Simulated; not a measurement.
Input of a run:

The input input.yaml:

```yaml
crystal:
  lattice:
    - [3.20775807, 0.0, 0.0]
    - [0.0, 3.20775807, 0.0]
    - [0.0, 0.0, 3.20775807]
  atoms:
    - { symbol: Au, position: [0.0, 0.0, 0.0] }
    - { symbol: Mn, position: [0.5, 0.5, 0.5], spin: 4.0 }
hamiltonian:
  xc: r2scan
  pseudopotentials: { kind: paw }
magnetization:
  spin_polarized: true
kpoints:
  mp_grid: { grid: [8, 8, 8] }
scf:
  occupations: { method: fermi_dirac, width: 0.05 }
output:
  forces: true
  stress: true
  eigenvalues: true
relax:
  f_tol: 0.01
  max_steps: 40
  cell: { stress_tol: 0.05 }
```

Potentials or basis: built-in PAW.

Launch:

```sh
$ dft run input.yaml --threads 2 --pin off --max-ram 5632MiB --backend cpu --events-out ev --progress --plain --runs-dir out
```

Task: What does it give for the relaxed cell?

Result: a = 3.212 Å, b = 3.212 Å, c = 3.212 Å, α = 90.00°, β = 90.00°, γ = 90.00°.

Task: What does it give for the absolute moment?

Result: 4.55 μB per cell.

The path:
| step | energy change (eV) | largest force (eV/Å) | volume (Å³) |
| --- | --- | --- | --- |
| 1 | 0.0000 | 0.0000 | 33.01 |
| 2 | 0.0001 | 0.0000 | 33.27 |
| 3 | -0.0001 | 0.0000 | 33.15 |
| 4 | -0.0002 | 0.0000 | 33.15 |

Caveat: the magnetic or orbital state may not be the lowest; the plane-wave basis is chosen anew once the cell has moved, so the energies of steps on either side of that aren't comparable; the PAW data sets come from PBE, with cores solved anew for the run's functional, which leaves a small shift of forces and pressure. The run has no spin-orbit coupling, so splittings on Au are missing.

Time and hardware: the r2SCAN cell relaxation behind this (2 atoms in its input) needed 16 s on 2 threads of Intel Xeon at 2.7 GHz, with a peak memory of 0.46 GiB. The host was shared with other jobs. The program was a development build.
